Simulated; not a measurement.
A first try at a comparison of functionals at one structure of SbAs, space group R-3m, using the program through its Python package.

Script `sbas.py`:
```python
"""Functional comparison for SbAs (totals differ with the potentials too)."""

import warnings

import dft


def main() -> None:
    warnings.simplefilter("ignore", dft.DeckWarning)

    crystal = (
        dft.Lattice.from_parameters(4.0255, 4.0255, 10.837, alpha=90, beta=90, gamma=120)
        .space_group(166)
        .atom("Sb", (1 / 3, 2 / 3, 1 / 6))
        .atom("As", (0.0, 0.0, 0.0))
        .primitive()
    )

    base = crystal.calculation().kpoints(6, center="gamma").occupations("fixed").stress().band_table()

    rows = []
    for value in ["blyp", "pbesol", "revpbe", "r2scan", "pbe"]:
        data = base.functional(value).run(threads=1, pin="off").report
        rows.append((value, data["free_energy_ev"] / len(data["lattice"]["sites"]), data["n_iterations"], sum(data["stress_gpa"][i][i] for i in range(3)) / 3, data["gap_by_band_count_ev"], data["n_kpoints"]))

    print("  functional   F/atom (eV)    iterations       P (GPa)  gap by band count (eV)      k-points")
    for row in rows:
        print(f"{str(row[0]):>12s}  {row[1]:12.5f}  {row[2]:12d}  {row[3]:12.3f}  {row[4]:22.3f}  {row[5]:12d}")


if __name__ == "__main__":
    main()
```

`python sbas.py` gives:
```text
RunWarning: iter 1: σ=0 fill of 15 bands saw a band overlap (occupied 11.0003 eV > unoccupied 10.5204 eV) — on an unconverged iterate often a transient of an unconverged empty band; one that stands [...]
RunWarning: a fill by count may have filled part of one level: at k-index 31 the highest filled band, 11.034244 eV, and the lowest empty band, 11.034244 eV, stand 0.000e0 eV apart, within the solve's [...]
RunWarning: the bands overlap at the fill by count (15 filled at each k-point of a channel): the highest filled level, 11.034244 eV at k-index 31, stands 0.4684 eV over the lowest empty one, [...]
  functional   F/atom (eV)    iterations       P (GPa)  gap by band count (eV)      k-points
        blyp   -5683.79378             7         4.528                  -0.468            32
      pbesol   -5610.46372             6        -3.419                  -0.511            32
      revpbe   -5675.37982             6         0.629                  -0.493            32
      r2scan   -5681.71354             6        -1.747                  -0.552            32
         pbe   -5670.21446             6        -0.413                  -0.500            32
```
(Warnings from the package without file and line, shortened, repeats left out.)

The script ran to its end, but the result can't be trusted. Why?

The fault: fixed occupations, though the bands overlap at this level of theory. The correction:

```diff
--- before
+++ after
@@ -18,3 +18,3 @@
 
-    base = crystal.calculation().kpoints(6, center="gamma").occupations("fixed").stress().band_table()
+    base = crystal.calculation().kpoints(6, center="gamma").occupations("fermi_dirac", width=0.05).stress()
 
@@ -23,7 +23,7 @@
         data = base.functional(value).run(threads=1, pin="off").report
-        rows.append((value, data["free_energy_ev"] / len(data["lattice"]["sites"]), data["n_iterations"], sum(data["stress_gpa"][i][i] for i in range(3)) / 3, data["gap_by_band_count_ev"], data["n_kpoints"]))
+        rows.append((value, data["free_energy_ev"] / len(data["lattice"]["sites"]), data["n_iterations"], sum(data["stress_gpa"][i][i] for i in range(3)) / 3, data["n_kpoints"]))
 
-    print("  functional   F/atom (eV)    iterations       P (GPa)  gap by band count (eV)      k-points")
+    print("  functional   F/atom (eV)    iterations       P (GPa)      k-points")
     for row in rows:
-        print(f"{str(row[0]):>12s}  {row[1]:12.5f}  {row[2]:12d}  {row[3]:12.3f}  {row[4]:22.3f}  {row[5]:12d}")
+        print(f"{str(row[0]):>12s}  {row[1]:12.5f}  {row[2]:12d}  {row[3]:12.3f}  {row[4]:12d}")
```

After the fix:

Output of `python sbas.py`:
```text
  functional   F/atom (eV)    iterations       P (GPa)      k-points
        blyp   -5683.81342             6         3.971            32
      pbesol   -5610.48704             6        -4.047            32
      revpbe   -5675.40235             6        -0.013            32
      r2scan   -5681.73713             7        -2.507            32
         pbe   -5670.23705             6        -1.043            32
```

Reading the output:
- BLYP can be off by several per cent in the lattices of metals, and by several GPa in the pressure at a fixed cell.
- For a metal this k-point mesh is coarse: on a finer one energies can move by several to tens of meV an atom and pressures by half a GPa or more, differences at one mesh by less.
- Pressure is positive in compression.
- The starting cell is as deposited in a crystallographic database; the results hold for this polymorph, which needn't be the stable one.
- Total energies of different functionals can't be compared; pressures, moments and gaps at this one structure can.
- Hardware and time: 12 s on 1 thread of Arm Neoverse V1, with other jobs on the host, peak memory 0.55 GiB.

(Lines on the test bed's own set-up are left out of the output.)
